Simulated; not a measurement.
# Li2HfN2 (P-3m1) under several functionals

Plane-wave DFT with scalar-relativistic PAW potentials. The same structure was relaxed (cell and atoms, symmetry kept) in separate runs at each level. Whether it is the stable form of this composition wasn't checked. No spin polarisation.

| level | cutoff (eV) | k mesh | V (Å³/atom) | a (Å) | c (Å) | gap (eV) |
| --- | --- | --- | --- | --- | --- | --- |
| LDA | 420 | 12×12×6 | 9.454 | 3.199 | 5.335 | 1.74 |
| PBEsol | 420 | 9×9×6 | 9.781 | 3.228 | 5.419 | 1.80 |
| PBE | 420 | 12×12×6 | 10.057 | 3.258 | 5.469 | 1.83 |

Problem. Where does PBE+D3(BJ) (420 eV, k mesh 9×9×6) fall?

Solution. V (Å³/atom) 9.678, a (Å) 3.227, c (Å) 5.365, gap (eV) 1.85. Its volume is between those of LDA and PBEsol. The usual order of volumes, LDA < PBEsol < PBE, holds here (9.454, 9.781, 10.057 Å³/atom). As a rule LDA overbinds; PBEsol, built on the gradient expansion of slowly varying densities, lies between LDA and PBE; PBE's stronger gradient term for exchange weakens bonds. Adding D3 to PBE changes the volume by -3.8 %; the term is attractive, so it pulls cells in. In ionic crystals its C6 for cations, set by coordination number and not by charge, is often too large, so it can pull in too far. Each gap belongs to its own cell, so it mixes the functional's effect with that of the volume; gaps are the least found on the k mesh or on a band path.

Spin-orbit coupling is left out, which matters for the bands of heavy elements. An odd mesh misses points on the zone edge, so a gap read on it can be too wide.

Wall times with 5 atoms in the input: PBE cell relaxation, 18 s on 4 threads; PBEsol cell relaxation, 48 s on one thread; PBE+D3(BJ) cell relaxation, 48 s on one thread; LDA cell relaxation, 69 s on one thread. They ran on Arm Neoverse V1 (where recorded). Each time covers all that its run computed. Some hosts were shared with other jobs. The program was a development build.
